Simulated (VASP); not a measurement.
# Na3Bi (P6_3/mmc) in VASP: further runs

One crystal, Na3Bi, is run at these levels: PBE; tasks: band structure.

Everything below comes from runs of VASP 6.6.1. Logs are shortened: lines on timing, memory, paths and dates and some standing lists are left out, and cuts for length are marked.

### 1 Starting point

It takes space group P6_3/mmc (No. 194, hexagonal). The conventional cell has a = 5.448 Å, b = 5.448 Å, c = 9.655 Å, α = 90.00°, β = 90.00°, γ = 120.00°. Around Bi (site symmetry -6m2) lie 11 Na at 3.15 to 3.53 Å. Na (site symmetry 3m) has 4 Bi at 3.22 to 3.53 Å and 7 Na at 3.22 to 3.53 Å as nearest neighbours. Na (site symmetry -6m2) has 3 Bi at 3.15 Å and 6 Na at 3.53 Å as nearest neighbours.

### 2 Band structure, PBE

POSCAR reads:

```
Na3Bi
1.0
    5.4480000000      0.0000000000      0.0000000000
   -2.7240000000      4.7181063998      0.0000000000
    0.0000000000      0.0000000000      9.6550000000
Bi Na
2 6
Direct
    0.6666666667      0.3333333333      0.7500000000
    0.3333333333      0.6666666667      0.2500000000
    0.6666666667      0.3333333333      0.4170000000
    0.3333333333      0.6666666667      0.9170000000
    0.6666666667      0.3333333333      0.0830000000
    0.3333333333      0.6666666667      0.5830000000
    0.0000000000      0.0000000000      0.7500000000
    0.0000000000      0.0000000000      0.2500000000
```

INCAR.step1 reads:

```
ALGO = Normal ; EDIFF = 1E-6
ENCUT = 600 ; GGA = PE
ISIF = 2 ; ISMEAR = -1
LASPH = T ; LCHARG = T
LREAL = F ; LWAVE = F
NBANDS = 46 ; NELM = 60
PREC = Accurate ; SIGMA = 0.05
```

KPOINTS.step1 reads:

```
k-points
0
Gamma
  5 5 3
```

INCAR.step2 reads:

```
ALGO = Normal ; EDIFF = 1E-6
ENCUT = 600 ; GGA = PE
ICHARG = 11 ; ISIF = 2
ISMEAR = 0 ; LASPH = T
LCHARG = F ; LREAL = F
LWAVE = F ; NBANDS = 46
NELM = 60 ; PREC = Accurate
SIGMA = 0.05
```

KPOINTS.step2 reads:

```
path GMKGALHA,LM,KH
20
line-mode
reciprocal
 0.0000000000  0.0000000000  0.0000000000  G
 0.5000000000  0.0000000000  0.0000000000  M

 0.5000000000  0.0000000000  0.0000000000  M
 0.3333333333  0.3333333333  0.0000000000  K

 0.3333333333  0.3333333333  0.0000000000  K
 0.0000000000  0.0000000000  0.0000000000  G

 0.0000000000  0.0000000000  0.0000000000  G
 0.0000000000  0.0000000000  0.5000000000  A

 0.0000000000  0.0000000000  0.5000000000  A
 0.5000000000  0.0000000000  0.5000000000  L

 0.5000000000  0.0000000000  0.5000000000  L
 0.3333333333  0.3333333333  0.5000000000  H

 0.3333333333  0.3333333333  0.5000000000  H
 0.0000000000  0.0000000000  0.5000000000  A

 0.5000000000  0.0000000000  0.5000000000  L
 0.5000000000  0.0000000000  0.0000000000  M

 0.3333333333  0.3333333333  0.0000000000  K
 0.3333333333  0.3333333333  0.5000000000  H
```

Potentials or basis: VASP PAW PBE potentials, release 64 (Bi_d, Na_pv).

The run is started by

```
$ cat potpaw_PBE.64/Bi_d/POTCAR potpaw_PBE.64/Na_pv/POTCAR > POTCAR
$ cp INCAR.step1 INCAR
$ cp KPOINTS.step1 KPOINTS
$ mpirun -np 1 vasp_std > vasp.out
$ cp INCAR.step2 INCAR
$ cp KPOINTS.step2 KPOINTS
$ mpirun -np 1 vasp_std > vasp.out
```

OUTCAR:

```text
EDIFF = 1E-6
   ENCUT = 600
   GGA = PE
   ICHARG = 11
   ISIF = 2
   ISMEAR = 0
   LASPH = T
   LREAL = F
   NELM = 60
   PREC = Accurate

 ion  position               nearest neighbor table
   1  0.667  0.333  0.750-   7 3.15   7 3.15   7 3.15   3 3.22   5 3.22
   2  0.333  0.667  0.250-   8 3.15   8 3.15   8 3.15   4 3.22   6 3.22
   3  0.667  0.333  0.417-   1 3.22
   4  0.333  0.667  0.917-   2 3.22
   5  0.667  0.333  0.083-   1 3.22
   6  0.333  0.667  0.583-   2 3.22
   7  0.000  0.000  0.750-   1 3.15   1 3.15   1 3.15
   8  0.000  0.000  0.250-   2 3.15   2 3.15   2 3.15

  LATTYP: Found a hexagonal cell.
 ALAT       =     5.4480000000
 C/A-ratio  =     1.7722099853

  Lattice vectors:

 A1 = (   5.4480000000,   0.0000000000,   0.0000000000)
 A2 = (  -2.7240000000,   4.7181063998,   0.0000000000)
 A3 = (   0.0000000000,   0.0000000000,   9.6550000000)

Analysis of symmetry for initial positions (statically):
=====================================================================
 Subroutine PRICEL returns:
 Original cell was already a primitive cell.

 Routine SETGRP: Setting up the symmetry group for a
 hexagonal supercell.

 Subroutine GETGRP returns: Found 24 space group operations
 (whereof 12 operations were pure point group operations)
 out of a pool of 24 trial point group operations.

The static configuration has the point symmetry D_3d.
 The point group associated with its full space group is D_6h.

Analysis of symmetry for dynamics (positions and initial velocities):
=====================================================================
 Subroutine PRICEL returns:
 Original cell was already a primitive cell.

 Routine SETGRP: Setting up the symmetry group for a
 hexagonal supercell.

 Subroutine GETGRP returns: Found 24 space group operations
 (whereof 12 operations were pure point group operations)
 out of a pool of 24 trial point group operations.

The dynamic configuration has the point symmetry D_3d.
 The point group associated with its full space group is D_6h.

 Subroutine INISYM returns: Found 24 space group operations
 (whereof 12 operations are pure point group operations),
 and found     1 'primitive' translations

----------------------------------------------------------------------------------------

                                     Primitive cell

  volume of cell :     248.1745

  direct lattice vectors                    reciprocal lattice vectors
     5.448000000  0.000000000  0.000000000     0.183553598  0.105974719  0.000000000
    -2.724000000  4.718106400  0.000000000     0.000000000  0.211949438  0.000000000
     0.000000000  0.000000000  9.655000000     0.000000000  0.000000000  0.103573278

  length of vectors
     5.448000000  5.448000000  9.655000000     0.211949438  0.211949438  0.103573278

  position of ions in fractional coordinates (direct lattice)
     0.666666667  0.333333333  0.750000000
     0.333333333  0.666666667  0.250000000
     0.666666667  0.333333333  0.417000000
     0.333333333  0.666666667  0.917000000
     0.666666667  0.333333333  0.083000000
     0.333333333  0.666666667  0.583000000
     0.000000000  0.000000000  0.750000000
     0.000000000  0.000000000  0.250000000

  ion indices of the primitive-cell ions
   primitive index   ion index
                 1           1
                 2           2
                 3           3
                 4           4
                 5           5
                 6           6
                 7           7
                 8           8

----------------------------------------------------------------------------------------

 KPOINTS: path GMKGALHA,LM,KH

Interpolating k-points between supplied coordinates.

 Line segments in fractional coordinates (reciprocal lattice):
    0.000000  0.000000  0.000000  ...  0.500000  0.000000  0.000000
    0.500000  0.000000  0.000000  ...  0.333333  0.333333  0.000000
    0.333333  0.333333  0.000000  ...  0.000000  0.000000  0.000000
    0.000000  0.000000  0.000000  ...  0.000000  0.000000  0.500000
    0.000000  0.000000  0.500000  ...  0.500000  0.000000  0.500000
    0.500000  0.000000  0.500000  ...  0.333333  0.333333  0.500000
    0.333333  0.333333  0.500000  ...  0.000000  0.000000  0.500000
    0.500000  0.000000  0.500000  ...  0.500000  0.000000  0.000000
    0.333333  0.333333  0.000000  ...  0.333333  0.333333  0.500000

 Generated    20 points on each line segment, for a total of    180 k-points:

 Following reciprocal coordinates:
            Coordinates               Weight
  0.000000  0.000000  0.000000      0.005556
  0.026316  0.000000  0.000000      0.005556
  0.052632  0.000000  0.000000      0.005556
  0.078947  0.000000  0.000000      0.005556
  0.105263  0.000000  0.000000      0.005556
  0.131579  0.000000  0.000000      0.005556
[... 16 lines left out ...]
  0.482456  0.035088  0.000000      0.005556
  0.473684  0.052632  0.000000      0.005556
 [... further k-points ...]
   k-points           NKPTS =    180   k-points in BZ     NKDIM =    180   number of bands    NBANDS=     46
   number of dos      NEDOS =    301   number of ions     NIONS =      8
   total plane-waves  NPLWV = 184320
   dimension x,y,z NGX =    48 NGY =   48 NGZ =   80
   dimension x,y,z NGXF=    96 NGYF=   96 NGZF=  160
   ions per type =               2   6
   NGX,Y,Z   is equivalent  to a cutoff of  14.65, 14.65, 13.77 a.u.
   NGXF,Y,Z  is equivalent  to a cutoff of  29.29, 29.29, 27.55 a.u.
 SYSTEM =  unknown system
   PREC   = accura    normal or accurate (medium, high low for compatibility)
   ISTART =      0    job   : 0-new  1-cont  2-samecut
   ICHARG =     11    charge: 1-file 2-atom 10-const
   ISPIN  =      1    spin polarized calculation?
   LNONCOLLINEAR =      F non collinear calculations
   LSORBIT =      F    spin-orbit coupling
   LASPH  =      T    aspherical Exc in radial PAW
   ENCUT  =  600.0 eV  44.10 Ry    6.64 a.u.  10.88 10.88 19.28*2*pi/ulx,y,z
   NELM   =     60;   NELMIN=  2; NELMDL=  0     # of ELM steps
   EDIFF  = 0.1E-05   stopping-criterion for ELM
   LREAL  =      F    real-space projection
   EDIFFG = 0.1E-04   stopping-criterion for IOM
   NSW    =      0    number of steps for IOM
   IBRION =     -1    ionic relax: 0-MD 1-quasi-New 2-CG
   NFREE  =      0    steps in history (QN), initial steepest desc. (CG)
   ISIF   =      2    stress and relaxation
   ISYM   =      2    0-nonsym 1-usesym 2-fastsym
   POTIM  = 0.5000    time-step for ionic-motion
   TEBEG  =    0.0;   TEEND  =   0.0 temperature during run
   PSTRESS=    0.0 pullay stress
   NELECT =      72.0000    total number of electrons
   NUPDOWN=      -1.0000    fix difference up-down
   EMIN   =  10.00;   EMAX   =-10.00  energy-range for DOS
   EFERMI =   0.00;   METHOD = LEGACY
   ISMEAR =     0;   SIGMA  =   0.05  broadening in eV -4-tet -1-fermi 0-gaus
   EFERMI_NEDOS =   21; number of points for ismear=-14 and -15
   IALGO  =     38    algorithm
   IMIX   =      4    mixing-type and parameters
     AMIX     =   0.40;   BMIX     =  1.00
     AMIX_MAG =   1.60;   BMIX_MAG =  1.00
  volume/ion in A,a.u.               =      31.02       209.35
  Fermi-wavevector in a.u.,A,eV,Ry     =   1.083760  2.048010 15.980542  1.174537
  Thomas-Fermi vector in A             =   2.219834
   LORBIT       =      0    0 simple, 1 ext, 2 COOP (PROOUT), +10 PAW based schemes
   GGA     = PE    functional components
   LHFCALC =     F    Hartree Fock is set to
   AEXX    =    0.0000 exact exchange contribution
   IVDW    =     0    specifies the selected vdW correction
   LEPSILON=     F    determine dielectric tensor
   LRPA    =     F    only Hartree local field effects (RPA)
 non-spin polarized calculation
 Gauss-broadening in eV      SIGMA  =   0.05
  energy-cutoff  :      600.00
  volume of cell :      248.17
 maximum number of plane-waves:      8316
 NGX is ok and might be reduce to    48

 number of electron      71.9999988 magnetization

 Free energy of the ion-electron system (eV)
  ---------------------------------------------------
  ext. energy  EPLUGINS =         0.00000000
  ---------------------------------------------------
  free energy    TOTEN  =       -18.20632788 eV

  energy without entropy =      -18.20292641  energy(sigma->0) =      -18.20462714

 E-fermi :   1.7851     XC(G=0):  -7.6487

 val. band max:        1.7575242612   @ k =   0.0000   0.0000   0.0000
 cond. band min:       1.8019328334   @ k =   0.0000   0.0000   0.0789
 fundamental gap:      0.0444085721
 Fermi energy:         1.7851252868

 k-point     1 :       0.0000    0.0000    0.0000
  band No.  band energies     occupation
      1     -22.4585      2.00000
      2     -22.4563      2.00000
      3     -22.4563      2.00000
      4     -22.4528      2.00000
      5     -22.4512      2.00000
      6     -22.4512      2.00000
[... 38 lines left out ...]
     45       6.6143      0.00000
     46       6.6144      0.00000

 k-point     2 :       0.0263    0.0000    0.0000
  band No.  band energies     occupation
      1     -22.4586      2.00000
      2     -22.4564      2.00000
      3     -22.4564      2.00000
      4     -22.4527      2.00000
      5     -22.4512      2.00000
      6     -22.4512      2.00000
[... 38 lines left out ...]
     45       6.5314      0.00000
     46       6.5511      0.00000

 k-point     3 :       0.0526    0.0000    0.0000
  band No.  band energies     occupation
      1     -22.4586      2.00000
      2     -22.4566      2.00000
      3     -22.4564      2.00000
      4     -22.4525      2.00000
      5     -22.4513      2.00000
      6     -22.4512      2.00000
[... 38 lines left out ...]
     45       6.3968      0.00000
     46       6.4318      0.00000

 k-point     4 :       0.0789    0.0000    0.0000
  band No.  band energies     occupation
      1     -22.4587      2.00000
      2     -22.4569      2.00000
      3     -22.4565      2.00000
      4     -22.4521      2.00000
      5     -22.4513      2.00000
      6     -22.4512      2.00000
[... 920 lines left out ...]
     45       7.6216      0.00000
     46       7.9822      0.00000

 k-point    23 :       0.4825    0.0351    0.0000
  band No.  band energies     occupation
      1     -22.4619      2.00000
      2     -22.4602      2.00000
      3     -22.4584      2.00000
      4     -22.4531      2.00000
      5     -22.4498      2.00000
      6     -22.4457      2.00000
[... 38 lines left out ...]
     45       7.5166      0.00000
     46       8.0500      0.00000

 k-point    24 :       0.4737    0.0526    0.0000
  band No.  band energies     occupation
      1     -22.4619      2.00000
      2     -22.4602      2.00000
      3     -22.4584      2.00000
      4     -22.4532      2.00000
      5     -22.4496      2.00000
      6     -22.4457      2.00000
[... 38 lines left out ...]
     45       7.3927      0.00000
     46       8.0926      0.00000

 [... further k-points ...]
[... 5 lines left out ...]
  --------------------------------------------------------------------------------------
  -------------------------------------------------------------------------------------
  Total        2.8582974      2.8582974      2.1275312      0.0000000     -0.0000000      0.0000000
  in kB       18.4527410     18.4527410     13.7350234      0.0000000     -0.0000000      0.0000000
  external PRESSURE =      16.8801685 kB  Pullay stress =       0.0000000 kB

 VOLUME and BASIS-vectors are now :
 -----------------------------------------------------------------------------
  energy-cutoff  :      600.00
  volume of cell :      248.17
      direct lattice vectors                 reciprocal lattice vectors
     5.448000000  0.000000000  0.000000000     0.183553598  0.105974719  0.000000000
    -2.724000000  4.718106400  0.000000000     0.000000000  0.211949438  0.000000000
     0.000000000  0.000000000  9.655000000     0.000000000  0.000000000  0.103573278

 POSITION                                       TOTAL-FORCE (eV/Angst)
 -----------------------------------------------------------------------------------
      2.72400      1.57270      7.24125         0.000000     -0.000000      0.000000
     -0.00000      3.14540      2.41375        -0.000000      0.000000      0.000000
      2.72400      1.57270      4.02614        -0.000000      0.000000      0.033291
     -0.00000      3.14540      8.85364         0.000000      0.000000      0.033291
      2.72400      1.57270      0.80136        -0.000000      0.000000     -0.033291
     -0.00000      3.14540      5.62886         0.000000      0.000000     -0.033291
      0.00000      0.00000      7.24125         0.000000      0.000000      0.000000
      0.00000      0.00000      2.41375         0.000000      0.000000      0.000000
 -----------------------------------------------------------------------------------
    total drift:                               -0.000000      0.000000     -0.000000

  FREE ENERGIE OF THE ION-ELECTRON SYSTEM (eV)
  ---------------------------------------------------
  free  energy   TOTEN  =       -18.2063278831 eV

  energy  without entropy=      -18.2029264066  energy(sigma->0) =      -18.20462714
```

Run time: 18 min. Hardware: 1 thread of Intel Xeon 6975P-C (Granite Rapids), shared host; peak memory 1.7 GiB.

What came out:

```yaml
Band_gap_along_the_path: none (metal or under the smearing width)
```

Levels at the corners of the path, in eV from the Fermi level:
```csv
point,band 33,band 34,band 35,band 36,band 37,band 38,band 39,band 40
Γ,-0.30,-0.25,-0.25,-0.08,-0.08,1.27,3.46,3.57
M,-1.39,-0.82,-0.81,-0.41,1.58,1.68,1.70,3.43
M,-1.39,-0.82,-0.81,-0.41,1.58,1.68,1.70,3.43
K,-1.76,-1.30,-1.02,-1.02,1.25,3.33,3.37,3.37
K,-1.76,-1.30,-1.02,-1.02,1.25,3.33,3.37,3.37
Γ,-0.30,-0.25,-0.25,-0.08,-0.08,1.27,3.46,3.57
Γ,-0.30,-0.25,-0.25,-0.08,-0.08,1.27,3.46,3.57
A,-0.16,-0.16,-0.16,-0.16,1.10,1.10,3.38,3.38
A,-0.16,-0.16,-0.16,-0.16,1.10,1.10,3.38,3.38
L,-0.81,-0.81,-0.63,-0.63,1.14,1.14,2.64,2.64
L,-0.81,-0.81,-0.63,-0.63,1.14,1.14,2.64,2.64
H,-1.68,-1.68,-0.59,-0.59,1.99,1.99,2.22,2.22
H,-1.68,-1.68,-0.59,-0.59,1.99,1.99,2.22,2.22
A,-0.16,-0.16,-0.16,-0.16,1.10,1.10,3.38,3.38
L,-0.81,-0.81,-0.63,-0.63,1.14,1.14,2.64,2.64
M,-1.39,-0.82,-0.81,-0.41,1.58,1.68,1.70,3.43
K,-1.76,-1.30,-1.02,-1.02,1.25,3.33,3.37,3.37
H,-1.68,-1.68,-0.59,-0.59,1.99,1.99,2.22,2.22
```

Caveat: the log is that of the step along the path at fixed density, whose energy, stress, charges and moments have no meaning; spin-orbit coupling is left out, which moves the levels of the heavy elements.

[end of part 1 of 3]
